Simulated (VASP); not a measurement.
# SrSnO3 (Pm-3m) in VASP: a series of runs

Aim: see how the results for SrSnO3 move with the level of theory and the settings. Levels: PBE, BLYP. Tasks: single point.

Everything below comes from runs of VASP 6.6.1. Logs are shortened: lines on timing, memory, paths and dates and some standing lists are left out, and cuts for length are marked.

### 1 Starting point

The structure is cubic, space group Pm-3m (No. 221). Conventional cell: a = 4.115 Å, b = 4.115 Å, c = 4.115 Å, α = 90.00°, β = 90.00°, γ = 90.00°. Sr (site symmetry m-3m) is surrounded by 12 O at 2.91 Å. Around Sn (site symmetry m-3m) lie 6 O at 2.06 Å. O (site symmetry 4/mmm) is surrounded by 2 Sn at 2.06 Å.

The cell comes from a database or a generator and needn't be the stable form of this composition.

### 2 Single point, PBE

Input file INCAR:

```
SYSTEM = SrSnO3
PREC = Accurate
ENCUT = 520
EDIFF = 1E-7
ISMEAR = 0
SIGMA = 0.1
LREAL = .False.
LASPH = .True.
NELM = 80
ALGO = Normal
ISIF = 2
LWAVE = .False.
LCHARG = .False.
GGA = PE
NBANDS = 29
```

Input file KPOINTS:

```
regular mesh
0
Gamma
  4 4 4
  0 0 0
```

Input file POSCAR:

```
SrSnO3
1.0
    4.1148590000      0.0000000000      0.0000000000
    0.0000000000      4.1148590000      0.0000000000
    0.0000000000      0.0000000000      4.1148590000
Sr Sn O
1 1 3
Direct
    0.5000000000      0.5000000000      0.5000000000
    0.0000000000      0.0000000000      0.0000000000
    0.5000000000      0.0000000000      0.0000000000
    0.0000000000      0.0000000000      0.5000000000
    0.0000000000      0.5000000000      0.0000000000
```

Potentials or basis: VASP PAW PBE potentials, release 64 (Sr_sv, Sn_d, O).

Started as:

```
cat potpaw_PBE.64/Sr_sv/POTCAR potpaw_PBE.64/Sn_d/POTCAR potpaw_PBE.64/O/POTCAR > POTCAR
mpirun -np 1 vasp_std > vasp.out
```

OUTCAR:

```text
SYSTEM = SrSnO3
   PREC = Accurate
   ENCUT = 520
   EDIFF = 1E-7
   ISMEAR = 0
   LREAL = .False.
   LASPH = .True.
   NELM = 80
   ISIF = 2
   GGA = PE

 ion  position               nearest neighbor table
   1  0.500  0.500  0.500-   3 2.91   4 2.91   5 2.91   3 2.91   5 2.91   3 2.91   4 2.91   3 2.91
                             4 2.91   5 2.91   5 2.91   4 2.91   2 3.56   2 3.56   2 3.56   2 3.56
   2  0.000  0.000  0.000-   3 2.06   4 2.06   5 2.06   4 2.06   5 2.06   3 2.06   1 3.56   1 3.56
                             1 3.56   1 3.56   1 3.56   1 3.56   1 3.56   1 3.56
   3  0.500  0.000  0.000-   2 2.06   2 2.06   1 2.91   1 2.91   1 2.91   1 2.91
   4  0.000  0.000  0.500-   2 2.06   2 2.06   1 2.91   1 2.91   1 2.91   1 2.91
   5  0.000  0.500  0.000-   2 2.06   2 2.06   1 2.91   1 2.91   1 2.91   1 2.91

  LATTYP: Found a simple cubic cell.
 ALAT       =     4.1148590000

  Lattice vectors:

 A1 = (   4.1148590000,   0.0000000000,   0.0000000000)
 A2 = (   0.0000000000,   4.1148590000,   0.0000000000)
 A3 = (   0.0000000000,   0.0000000000,   4.1148590000)

Analysis of symmetry for initial positions (statically):
=====================================================================
 Subroutine PRICEL returns:
 Original cell was already a primitive cell.

 Routine SETGRP: Setting up the symmetry group for a
 simple cubic supercell.

 Subroutine GETGRP returns: Found 48 space group operations
 (whereof 48 operations were pure point group operations)
 out of a pool of 48 trial point group operations.

The static configuration has the point symmetry O_h .

Analysis of symmetry for dynamics (positions and initial velocities):
=====================================================================
 Subroutine PRICEL returns:
 Original cell was already a primitive cell.

 Routine SETGRP: Setting up the symmetry group for a
 simple cubic supercell.

 Subroutine GETGRP returns: Found 48 space group operations
 (whereof 48 operations were pure point group operations)
 out of a pool of 48 trial point group operations.

The dynamic configuration has the point symmetry O_h .

 Subroutine INISYM returns: Found 48 space group operations
 (whereof 48 operations are pure point group operations),
 and found     1 'primitive' translations

----------------------------------------------------------------------------------------

                                     Primitive cell

  volume of cell :      69.6731

  direct lattice vectors                    reciprocal lattice vectors
     4.114859000  0.000000000  0.000000000     0.243021693  0.000000000  0.000000000
     0.000000000  4.114859000  0.000000000     0.000000000  0.243021693  0.000000000
     0.000000000  0.000000000  4.114859000     0.000000000  0.000000000  0.243021693

  length of vectors
     4.114859000  4.114859000  4.114859000     0.243021693  0.243021693  0.243021693

  position of ions in fractional coordinates (direct lattice)
     0.500000000  0.500000000  0.500000000
     0.000000000  0.000000000  0.000000000
     0.500000000  0.000000000  0.000000000
     0.000000000  0.000000000  0.500000000
     0.000000000  0.500000000  0.000000000

  ion indices of the primitive-cell ions
   primitive index   ion index
                 1           1
                 2           2
                 3           3
                 4           4
                 5           5

----------------------------------------------------------------------------------------

 KPOINTS: regular mesh

Automatic generation of k-mesh.
 Grid dimensions read from file:
 generate k-points for:    4    4    4

 Generating k-lattice:

  Cartesian coordinates                     Fractional coordinates (reciprocal lattice)
     0.060755423  0.000000000  0.000000000     0.250000000  0.000000000  0.000000000
     0.000000000  0.060755423  0.000000000     0.000000000  0.250000000  0.000000000
     0.000000000  0.000000000  0.060755423     0.000000000  0.000000000  0.250000000

  Length of vectors
     0.060755423  0.060755423  0.060755423

  Shift w.r.t. Gamma in fractional coordinates (k-lattice)
     0.000000000  0.000000000  0.000000000

 Subroutine IBZKPT returns following result:
 ===========================================

 Found     10 irreducible k-points:

 Following reciprocal coordinates:
            Coordinates               Weight
  0.000000  0.000000  0.000000      1.000000
  0.250000  0.000000  0.000000      6.000000
  0.500000  0.000000  0.000000      3.000000
  0.250000  0.250000  0.000000     12.000000
  0.500000  0.250000  0.000000     12.000000
  0.500000  0.500000  0.000000      3.000000
  0.250000  0.250000  0.250000      8.000000
  0.500000  0.250000  0.250000     12.000000
  0.500000  0.500000  0.250000      6.000000
  0.500000  0.500000  0.500000      1.000000
   k-points           NKPTS =     10   k-points in BZ     NKDIM =     10   number of bands    NBANDS=     29
   number of dos      NEDOS =    301   number of ions     NIONS =      5
   total plane-waves  NPLWV =  32768
   dimension x,y,z NGX =    32 NGY =   32 NGZ =   32
   dimension x,y,z NGXF=    64 NGYF=   64 NGZF=   64
   ions per type =               1   1   3
   NGX,Y,Z   is equivalent  to a cutoff of  12.93, 12.93, 12.93 a.u.
   NGXF,Y,Z  is equivalent  to a cutoff of  25.86, 25.86, 25.86 a.u.
 SYSTEM =  SrSnO3
   PREC   = accura    normal or accurate (medium, high low for compatibility)
   ISTART =      0    job   : 0-new  1-cont  2-samecut
   ICHARG =      2    charge: 1-file 2-atom 10-const
   ISPIN  =      1    spin polarized calculation?
   LNONCOLLINEAR =      F non collinear calculations
   LSORBIT =      F    spin-orbit coupling
   LASPH  =      T    aspherical Exc in radial PAW
   ENCUT  =  520.0 eV  38.22 Ry    6.18 a.u.   7.65  7.65  7.65*2*pi/ulx,y,z
   NELM   =     80;   NELMIN=  2; NELMDL= -5     # of ELM steps
   EDIFF  = 0.1E-06   stopping-criterion for ELM
   LREAL  =      F    real-space projection
   EDIFFG = 0.1E-05   stopping-criterion for IOM
   NSW    =      0    number of steps for IOM
   IBRION =     -1    ionic relax: 0-MD 1-quasi-New 2-CG
   NFREE  =      0    steps in history (QN), initial steepest desc. (CG)
   ISIF   =      2    stress and relaxation
   ISYM   =      2    0-nonsym 1-usesym 2-fastsym
   POTIM  = 0.5000    time-step for ionic-motion
   TEBEG  =    0.0;   TEEND  =   0.0 temperature during run
   PSTRESS=    0.0 pullay stress
   NELECT =      42.0000    total number of electrons
   NUPDOWN=      -1.0000    fix difference up-down
   EMIN   =  10.00;   EMAX   =-10.00  energy-range for DOS
   EFERMI =   0.00;   METHOD = LEGACY
   ISMEAR =     0;   SIGMA  =   0.10  broadening in eV -4-tet -1-fermi 0-gaus
   EFERMI_NEDOS =   21; number of points for ismear=-14 and -15
   IALGO  =     38    algorithm
   IMIX   =      4    mixing-type and parameters
     AMIX     =   0.40;   BMIX     =  1.00
     AMIX_MAG =   1.60;   BMIX_MAG =  1.00
  volume/ion in A,a.u.               =      13.93        94.04
  Fermi-wavevector in a.u.,A,eV,Ry     =   1.382939  2.613375 26.021412  1.912520
  Thomas-Fermi vector in A             =   2.507583
   LORBIT       =      0    0 simple, 1 ext, 2 COOP (PROOUT), +10 PAW based schemes
   GGA     = PE    functional components
   LHFCALC =     F    Hartree Fock is set to
   AEXX    =    0.0000 exact exchange contribution
   IVDW    =     0    specifies the selected vdW correction
   LEPSILON=     F    determine dielectric tensor
   LRPA    =     F    only Hartree local field effects (RPA)
 non-spin polarized calculation
 Gauss-broadening in eV      SIGMA  =   0.10
  energy-cutoff  :      520.00
  volume of cell :       69.67
 maximum number of plane-waves:      1924
 NGX is ok and might be reduce to    32
   NGX = 15   NGY = 15   NGZ = 15

 number of electron      42.0000016 magnetization

 Free energy of the ion-electron system (eV)
  ---------------------------------------------------
  ext. energy  EPLUGINS =         0.00000000
  ---------------------------------------------------
  free energy    TOTEN  =       -31.18092371 eV

  energy without entropy =      -31.18092371  energy(sigma->0) =      -31.18092371

 E-fermi :   4.7008     XC(G=0): -10.7483

 val. band max:        4.2355913934   @ k =   0.5000   0.5000   0.5000
 cond. band min:       5.1628278537   @ k =   0.0000   0.0000   0.0000
 fundamental gap:      0.9272364604
 Fermi energy:         4.7008159431

 k-point     1 :       0.0000    0.0000    0.0000
  band No.  band energies     occupation
      1     -29.0037      2.00000
      2     -16.4273      2.00000
      3     -16.4273      2.00000
      4     -15.5937      2.00000
      5     -15.5937      2.00000
      6     -15.5937      2.00000
[... 21 lines left out ...]
     28      11.3168      0.00000
     29      17.0748      0.00000

 k-point     2 :       0.2500    0.0000    0.0000
  band No.  band energies     occupation
      1     -28.9984      2.00000
      2     -16.4254      2.00000
      3     -16.2793      2.00000
      4     -15.6034      2.00000
      5     -15.6034      2.00000
      6     -15.5933      2.00000
[... 21 lines left out ...]
     28      11.9376      0.00000
     29      16.0218      0.00000

 k-point     3 :       0.5000    0.0000    0.0000
  band No.  band energies     occupation
      1     -28.9932      2.00000
      2     -16.4236      2.00000
      3     -16.1291      2.00000
      4     -15.6131      2.00000
      5     -15.6131      2.00000
      6     -15.5930      2.00000
[... 21 lines left out ...]
     28      13.7982      0.00000
     29      13.8263      0.00000

 k-point     4 :       0.2500    0.2500    0.0000
  band No.  band energies     occupation
      1     -28.9935      2.00000
      2     -16.3557      2.00000
      3     -16.1806      2.00000
      4     -15.6120      2.00000
      5     -15.6031      2.00000
      6     -15.6020      2.00000
[... 149 lines left out ...]
     28      13.8011      0.00000
     29      14.1151      0.00000

 k-point     9 :       0.5000    0.5000    0.2500
  band No.  band energies     occupation
      1     -28.9796      2.00000
      2     -16.0867      2.00000
      3     -15.8499      2.00000
      4     -15.6310      2.00000
      5     -15.6223      2.00000
      6     -15.6223      2.00000
[... 21 lines left out ...]
     28      13.5609      0.00000
     29      14.2311      0.00000

 k-point    10 :       0.5000    0.5000    0.5000
  band No.  band energies     occupation
      1     -28.9752      2.00000
      2     -15.8497      2.00000
      3     -15.8497      2.00000
      4     -15.6340      2.00000
      5     -15.6340      2.00000
      6     -15.6340      2.00000
[... 21 lines left out ...]
     28      13.4580      0.00000
     29      14.5595      0.00000

------------------------ aborting loop because EDIFF is reached ----------------------------------------

  FORCE on cell =-STRESS in cart. coord.  units (eV):
  Direction    XX          YY          ZZ          XY          YZ          ZX
  --------------------------------------------------------------------------------------
  -------------------------------------------------------------------------------------
  Total       -0.1554207     -0.1554207     -0.1554207      0.0000000     -0.0000000      0.0000000
  in kB       -3.5740001     -3.5740001     -3.5740001      0.0000000     -0.0000000      0.0000000
  external PRESSURE =      -3.5740001 kB  Pullay stress =       0.0000000 kB

 VOLUME and BASIS-vectors are now :
 -----------------------------------------------------------------------------
  energy-cutoff  :      520.00
  volume of cell :       69.67
      direct lattice vectors                 reciprocal lattice vectors
     4.114859000  0.000000000  0.000000000     0.243021693  0.000000000  0.000000000
     0.000000000  4.114859000  0.000000000     0.000000000  0.243021693  0.000000000
     0.000000000  0.000000000  4.114859000     0.000000000  0.000000000  0.243021693

 POSITION                                       TOTAL-FORCE (eV/Angst)
 -----------------------------------------------------------------------------------
      2.05743      2.05743      2.05743         0.000000      0.000000      0.000000
      0.00000      0.00000      0.00000         0.000000      0.000000      0.000000
      2.05743      0.00000      0.00000         0.000000      0.000000      0.000000
      0.00000      0.00000      2.05743         0.000000      0.000000      0.000000
      0.00000      2.05743      0.00000         0.000000      0.000000      0.000000
 -----------------------------------------------------------------------------------
    total drift:                                0.000000      0.000000     -0.000000

  FREE ENERGIE OF THE ION-ELECTRON SYSTEM (eV)
  ---------------------------------------------------
  free  energy   TOTEN  =       -31.1809237138 eV

  energy  without entropy=      -31.1809237138  energy(sigma->0) =      -31.18092371
```

Run time: 33 s. Hardware: 1 thread of AMD EPYC 7R13 (Zen 3), shared host; peak memory 0.15 GiB.

Results:

```
Free energy            : -31.1809 eV
Pressure               : -0.4 GPa
Band gap on the k mesh : 0.93 eV, indirect (least direct gap 1.74 eV)
```

Caveat: spin-orbit coupling is left out, which moves the levels of the heavy elements.

[end of part 1 of 2]
